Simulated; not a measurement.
# NbB2 (P6/mmm): a series of runs

One crystal, NbB2, is run at these levels: PBE, PBE+D3(BJ), PBE+D4, PBEsol+D3(BJ), PBEsol+D4; tasks: single point, relaxation of cell and atoms.

Program: an electronic-structure code. These are calculated values, not measurements. Logs are shortened: lines on timing, memory, paths and dates and some standing lists are left out, and cuts for length are marked.

## (1) The structure

It takes space group P6/mmm (No. 191, hexagonal). Conventional cell: a = 3.086 Å, b = 3.086 Å, c = 3.306 Å, α = 90.00°, β = 90.00°, γ = 120.00°. Around Nb (site symmetry 6/mmm) lie 12 B at 2.43 Å. B (site symmetry -6m2) is surrounded by 3 B at 1.78 Å.

## (2) Single point, PBE

Contents of input.yaml:

```yaml
crystal:
  lattice:
    - [3.086, 0.0, 0.0]
    - [-1.543, 2.6725543961, 0.0]
    - [0.0, 0.0, 3.306]
  atoms:
    - { symbol: Nb, position: [0.0, 0.0, 0.0] }
    - { symbol: B, position: [0.6666666667, 0.3333333333, 0.5] }
    - { symbol: B, position: [0.3333333333, 0.6666666667, 0.5] }
hamiltonian:
  xc: pbe
  pseudopotentials: { kind: paw }
kpoints:
  mp_grid: { grid: [10, 10, 8] }
scf:
  occupations: { method: gaussian, width: 0.028 }
output:
  forces: true
  stress: true
  eigenvalues: true
  write_density: true
  write_potential: true
  elf: true
  volumetric_format: npy
```

Potentials or basis: built-in PAW.

Run with:

```console
$ dft run input.yaml --threads 2 --pin off --max-ram 5632MiB --backend cpu --events-out ev --progress --plain --runs-dir out
```

The log of the run:

```text
Warning: RAYON_NUM_THREADS=2 ignored (pool sized by the plan → 2); use --threads N
Engine: dft, x86_64-unknown-linux-gnu
Pseudopotentials: kind: paw
Pseudopotential: Nb, paw, valence charge 13, recommended cutoff 420 eV (normal), Nb.paw
Pseudopotential: B, paw, valence charge 3, recommended cutoff 420 eV (normal), B.paw
Functional definition: PBE
  parameter kappa = 0.804
  parameter beta = 0.06672455060314922
  exchange = pbe_x(kappa = kappa, mu = beta*pi^2/3)
  correlation = pbe_c(beta = beta)
Crystal: 3 atoms, lattice volume = 27.266 Å³
Basis set: ecut = 420 eV, 551 PW (Γ), exchange–correlation on 48×48×48 points (8 copies of the dense FFT grid, shifted against one another)
Bands: 14, of which v1, the nominal top of the filled ones, is band 10 counted from 1 (9 counted from 0)
Symmetry: 24 space group operations
Space group: P6/mmm (ITA 191), of the structure as read, at distance tolerance 3.0e-5 Å
k-points: 70 of 800
Non-local potential: Nb, projectors of the file, l = 0: 3, l = 1: 2, l = 2: 2, l = 3: 1
Non-local potential: B, projectors of the file, l = 0: 2, l = 1: 2, l = 2: 1
PAW form: soft (Blöchl's): semilocal exchange-correlation on the pseudo side does not see the compensation charge
PAW one-centre angular grid: Nb, 590 points (default); XC on 64 Gauss nodes
PAW one-centre angular grid: B, 110 points (default); XC on 64 Gauss nodes
Initial density: superposition of atomic densities (neutral atoms: chi_scale 0, normalization atom), corrected by the library's trained network
Initial wavefunctions: pseudopotential atomic-orbital guess
Functional: x = pbe(κ = 0.804, μ = 0.2195149727645171), c = pbe(β = 0.06672455060314922)
SCF iter   1: F=—  HF=-4866.291392 eV  |F-HF|=—  |Δ(HF+E_count)|=         —  Δρ=1.18e-3  dr2=1.69e-4  ethr=1.77e-3  ⟨swp⟩=6.0  Hψ=5301  notcnv=0
preconditioner: auto → none  [metal: Δε(μ)=0.017 eV  Ē_g=9.455 eV  σ=0.028 eV  W_gap=0.32  n_scr=8 (ndim 8)  ℏωp=23.6 eV  f_vac=0.000  D(μ)=3.15/eV (n_scr^D=52)  sad-step TF]
SCF iter   2: F=—  HF=-4866.291290 eV  |F-HF|=—  |Δ(HF+E_count)|=   1.02e-4  Δρ=6.93e-4  dr2=7.90e-5  ethr=8.92e-7  ⟨swp⟩=2.3  Hψ=2081  notcnv=0  defer=4
SCF iter   3: F=—  HF=-4866.291323 eV  |F-HF|=—  |Δ(HF+E_count)|=   3.32e-5  Δρ=2.76e-4  dr2=1.64e-5  ethr=4.16e-7  ⟨swp⟩=2.0  Hψ=1496  notcnv=0  defer=4
SCF iter   4: F=—  HF=-4866.291317 eV  |F-HF|=—  |Δ(HF+E_count)|=   6.11e-6  Δρ=1.03e-4  dr2=1.81e-6  ethr=8.62e-8  ⟨swp⟩=2.9  Hψ=1603  notcnv=0  defer=4
iter 5 did not close the SCF: its close was put off for the readings that it lacked (scf_convergence_deferred on its scf_iter line)
SCF iter   5: F=-4866.291317 eV  HF=-4866.291317 eV  |F-HF|=1.78e-8  |Δ(HF+E_count)|=   4.24e-7  Δρ=1.36e-5  dr2=3.34e-8  ethr=9.53e-9  ⟨swp⟩=2.0  Hψ=1601  notcnv=0  defer=4
SCF iter   6: F=-4866.291317 eV  HF=-4866.291317 eV  |F-HF|=3.68e-9  |Δ(HF+E_count)|=  2.52e-10  Δρ=6.03e-6  dr2=5.13e-9  ethr=1.76e-10  ⟨swp⟩=6.3  Hψ=5483  notcnv=0
SCF 1 converged in 6 iterations: F = -4866.291317 eV  dr2 = 5.13e-9
SCF converged after 6 iterations
Free energy (F): -4866.291317 eV
Harris-Foulkes:  -4866.291317 eV  (|F-HF|=3.68e-9)
Internal energy: -4866.290054 eV  (E = F + TS)
E sigma→0 (E₀):  -4866.290685 eV
Entropy (-TS):   -0.001262 eV (-0.421 meV/atom)
Fermi energy:    18.701163 eV
--- Per-component energies (eV) ---
  E_band       = -14.178268
  E_kinetic    = 499.193895
  E_local      = -698.537962  (includes V_loc(G=0)·N_el)
  E_nonlocal   = 140.609140
  E_hartree    = 225.454198
  E_xc         = -243.206134
  E_vxc        = -293.860524  (∫ρ·V_xc dr)
  E_paw        = -3230.397181  (= ΣΔE_a)
  E_vpaw       = -112.489612  (= ΣTr[D̂ρ^β])
  E_aug_tail   = 0.000005  (compensation charges beyond the density's cutoff)
  E_ewald      = -1559.406015
  E_smearing   = -0.001262  (= −TS)
  E_closure    = 0.000000  (closes the sum)
  Σ components = -4866.291317   (vs F -4866.291317, Δ=0.00e0)
--- Forces (eV/Å), atoms counted from 1 ---
  atom   1  Nb    -0.00000000     0.00000000     0.00000000
  atom   2  B      0.00000000     0.00000000     0.00000000
  atom   3  B     -0.00000000    -0.00000000    -0.00000000
  max |Σ_I F_I| component: 5.55e-17 eV/Å
--- Stress (GPa, compression-positive) ---
        6.724587      -0.000000      -0.000000
       -0.000000       6.724587      -0.000000
       -0.000000      -0.000000       5.547821
  P = ⅓ Tr σ = 6.3323 GPa (63.323 kbar)
--- Band table (eV; the first three rows and the last of 70) ---
  k-point 0: bands = ["-36.9916", "-13.1903", "-12.7194", "-12.7194", "4.3830", "14.4058", "14.4058", "14.4208", "15.5712", "20.0311", "20.0311", "21.9110", "21.9110", "23.0934"]
  k-point 1: bands = ["-36.9881", "-13.2470", "-12.7149", "-12.7149", "4.6358", "13.5267", "14.5822", "14.5822", "16.3527", "19.1964", "19.1964", "21.3723", "21.3723", "23.1585"]
  k-point 2: bands = ["-36.9797", "-13.3812", "-12.7042", "-12.7042", "5.3236", "12.1212", "15.1049", "15.1049", "17.5602", "18.0354", "18.0354", "20.1019", "20.1019", "23.1141"]
  k-point 69: bands = ["-36.8645", "-13.3585", "-13.2717", "-13.1291", "8.0737", "9.0334", "12.5547", "14.2962", "14.4276", "20.9745", "23.0769", "23.1861", "23.7170", "24.5890"]
```

It took 0.82 s on 2 threads of Intel Xeon Platinum 8488C (Sapphire Rapids), shared host; peak memory 0.38 GiB.

Results:

```yaml
Free_energy: -4866.2913 eV
Pressure: 6.3 GPa
Band_gap_on_the_k_mesh: none (metal or under the smearing width)
```

## (3) Relaxation of cell and atoms, PBE+D3(BJ)

Changes to input.yaml since step 2:

```diff
@@ -12,2 +12,3 @@
   pseudopotentials: { kind: paw }
+  dispersion: d3bj
 kpoints:
@@ -15,3 +16,3 @@
 scf:
-  occupations: { method: gaussian, width: 0.028 }
+  occupations: { method: fermi_dirac, width: 0.05 }
 output:
@@ -19,6 +20,5 @@
   stress: true
-  eigenvalues: true
-  write_density: true
-  write_potential: true
-  elf: true
-  volumetric_format: npy
+relax:
+  f_tol: 0.01
+  max_steps: 40
+  cell: { stress_tol: 0.05 }
```

Potentials or basis: built-in PAW.

Run with:

```console
$ dft run input.yaml --threads 2 --pin off --max-ram 5632MiB --backend cpu --events-out ev --progress --plain --runs-dir out
```

It took 2.5 s on 2 threads of Intel Xeon Platinum 8488C (Sapphire Rapids), shared host; peak memory 0.36 GiB.

The run converged. Its results:

```
Free energy                            : -4867.6668 eV
Relaxed volume                         : 9.03 Å³/atom
Relaxed cell                           : a = 3.082 Å, b = 3.082 Å, c = 3.293 Å, α = 90.00°, β = 90.00°, γ = 120.00°
Space group after relaxing (to 0.05 Å) : P6/mmm (No. 191)
Energy gained by relaxing              : 0.4 meV/atom
Ionic steps                            : 4
Pressure after relaxing                : 0.0 GPa
```

The path:
| step | energy change (eV) | largest force (eV/Å) | volume (Å³) |
| --- | --- | --- | --- |
| 1 | 0.0000 | 0.0000 | 27.27 |
| 2 | -0.0013 | 0.0000 | 27.06 |
| 3 | -0.0013 | 0.0000 | 27.09 |
| 4 | -0.0011 | 0.0000 | 27.09 |

Final structure:
```
CELL_PARAMETERS angstrom
3.08236 0.00000 0.00000
-1.54118 2.66941 0.00000
0.00000 0.00000 3.29295
ATOMIC_POSITIONS crystal
Nb 0.00000 0.00000 0.00000
B 0.66667 0.33333 0.50000
B 0.33333 0.66667 0.50000
```

Caveat: the plane-wave basis is chosen anew once the cell has moved, so the energies of steps on either side of that aren't comparable.

(Part 1 of 2 ends here.)
